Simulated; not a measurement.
The system is BiRh.

```
Bi Rh
1.0
     4.09400    0.00000    0.00000
    -2.04700    3.54551    0.00000
     0.00000    0.00000    5.66300
Bi Rh
2 2
Direct
  0.66667 0.33333 0.75000
  0.33333 0.66667 0.25000
  0.00000 0.00000 0.50000
  0.00000 0.00000 0.00000
```

```yaml
Program: an electronic-structure code
Task: relaxation of cell and atoms
Functional: PBEsol
Dispersion: D4
Potentials_or_basis: built-in PAW
Cutoff: "420 eV (not typed: the program's choice for these potentials)"
k_mesh: 8 × 8 × 5
Occupations: fermi-dirac, width 0.05 eV
Spin: no spin polarisation
```

At the start: volume 20.55 Å³/atom.

Q: Where does the relaxation end?

A: It ends after 4 steps and the volume is 20.18 Å³/atom (-1.8 %); space group P6_3/mmc (No. 194, to 0.05 Å).

The path:
```
step  energy change (eV)  largest force (eV/Å)  volume (Å³)
   1              0.0000                0.0000        82.20
   2             -0.0132                0.0000        80.81
   3             -0.0134                0.0000        80.71
   4             -0.0127                0.0000        80.71
```

Final structure:
```yaml
crystal:
  lattice:
    - [4.07687, 0.00000, 0.00000]
    - [-2.03843, 3.53067, 0.00000]
    - [0.00000, 0.00000, 5.60702]
  atoms:
    - { symbol: Bi, position: [0.66667, 0.33333, 0.75000] }
    - { symbol: Bi, position: [0.33333, 0.66667, 0.25000] }
    - { symbol: Rh, position: [0.00000, 0.00000, 0.50000] }
    - { symbol: Rh, position: [0.00000, 0.00000, 0.00000] }
```

Caveat: the plane-wave basis is chosen anew once the cell has moved, so the energies of steps on either side of that aren't comparable; pairwise dispersion overbinds metals, which lowers pressure and volume; the PAW data sets come from PBE, with cores solved anew for the run's functional, which leaves a small shift of forces and pressure.

Cost: a run of the PBEsol+D4 cell relaxation behind this (4 atoms in its input) took 21 s on one thread of Intel Xeon at 2.3 GHz, with a peak memory of 0.43 GiB. Command: `dft run input.yaml --threads 1 --pin off --max-ram 3584MiB --backend cpu --events-out ev --progress --plain --runs-dir out`. The host was shared with other jobs. The program was a development build.
